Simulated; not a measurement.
This script drives the program's Python interface.

The script, `ybcubi.py`:
```python
"""k-point test for YbCuBi."""

import warnings

import dft as az
from tabulate import tabulate

MIXING_BETA = 0.4
EXTRA_BANDS = 16
OCCUPATIONS = "fermi_dirac"

warnings.simplefilter("ignore", az.DeckWarning)

system = (
    az.Lattice.from_parameters(4.59589, 4.59589, 8.0104, alpha=90, beta=90, gamma=120)
    .space_group(194)
    .atom("Yb", (0.0, 0.0, 0.0))
    .atom("Cu", (1 / 3, 2 / 3, 0.75))
    .atom("Bi", (2 / 3, 1 / 3, 0.75))
)

calc = (
    system.calculation()
    .mixing("broyden", ndim=4, beta=MIXING_BETA)
    .scf(extra_bands=EXTRA_BANDS, lower_state_search="light")
    .functional(exchange="pbesol", correlation="pbesol")
    .occupations(OCCUPATIONS)
)

rows = []
for value in [1.0, 0.6, 0.4, 0.3]:
    summary = calc.kpoints(spacing=value).run().report
    rows.append((value, summary["free_energy_ev"] / len(summary["lattice"]["sites"]), summary["n_iterations"], summary["n_kpoints"]))

print(tabulate(rows, headers=["spacing (1/A)", "F/atom (eV)", "iterations", "k-points"], floatfmt=".4f", tablefmt="plain"))

# differences from the last row
for row in rows[:-1]:
    shift = 1000 * (row[1] - rows[-1][1])
    print(f"{row[0]}: {shift:+.2f} meV/atom" + ("  (within 1 meV)" if abs(shift) < 1 else ""))
```

It is started by `python ybcubi.py`. Estimate its wall time and peak memory on 1 thread of Arm Neoverse V2, on a shared host.

It took about 26 s, with a peak of 0.53 GiB, for 4 runs of the engine.

```console
$ python ybcubi.py
  spacing (1/A)    F/atom (eV)    iterations    k-points
         1.0000    -10836.0146            26           2
         0.6000    -10836.1348            16           6
         0.4000    -10836.1851            15           8
         0.3000    -10836.2010            15          14
1.0: +186.37 meV/atom
0.6: +66.17 meV/atom
0.4: +15.93 meV/atom
```

What to keep in mind:
- Semilocal functionals put the nearly full 4f shell of Yb too close to the Fermi level.
- Spin-orbit coupling, which matters for elements this heavy, is left out.
- This cell is a computed structure, which may not be the phase found in nature.
- Shifts are counted from the finest mesh, which is itself no proven limit.
